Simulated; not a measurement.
Crystal: MnSe.

```
CELL_PARAMETERS angstrom
0.00000 2.73429 2.73429
2.73429 0.00000 2.73429
2.73429 2.73429 0.00000
ATOMIC_POSITIONS crystal
Se 0.50000 0.50000 0.50000
Mn 0.00000 0.00000 0.00000
```

The cell is a database's computed one.

* Program: an electronic-structure code
* Task: relaxation of cell and atoms
* Functional: PBE
* Dispersion: D4
* Potentials or basis: all-electron LAPW, scalar-relativistic
* Basis error allowed: 0.001 eV/atom
* k mesh: 8 × 8 × 8
* Occupations: fermi-dirac, width 0.05 eV
* Spin: collinear spin, ferromagnetic start
* Starting moments: [0.0, 4.0] μB

At the start: volume 20.44 Å³/atom.

How do energy, volume and symmetry change on relaxing?

Over 4 steps the energy falls by 33.7 meV/atom and the volume is 18.63 Å³/atom (-8.9 %); space group Fm-3m (No. 225, to 0.05 Å); moment 4.59 μB per cell.

Step by step:
```tsv
step	energy change (eV)	largest force (eV/Å)	volume (Å³)
1	0.0000	0.0000	40.89
2	-0.0652	0.0000	36.60
3	-0.0674	0.0000	37.25
4	-0.0674	0.0000	37.25
```

Final structure:
```xyz
2
Lattice="0.0000 2.6508 2.6508 2.6508 0.0000 2.6508 2.6508 2.6508 0.0000" Properties=species:S:1:pos:R:3 pbc="T T T"
Se    2.6508    2.6508    2.6508
Mn    0.0000    0.0000    0.0000
```

Caveat: a cell with one magnetic atom can't hold antiferromagnetic order, which such compounds often take.

The PBE+D4 cell relaxation behind this (2 atoms in its input) took 32 s of wall time on 2 threads of Arm Neoverse V1, with a peak memory of 0.41 GiB. The command was `dft run input.yaml --threads 2 --pin off --max-ram 6144MiB --backend cpu --events-out ev --progress --plain --runs-dir out`. The host was shared, so the time is rough. The program was a development build.
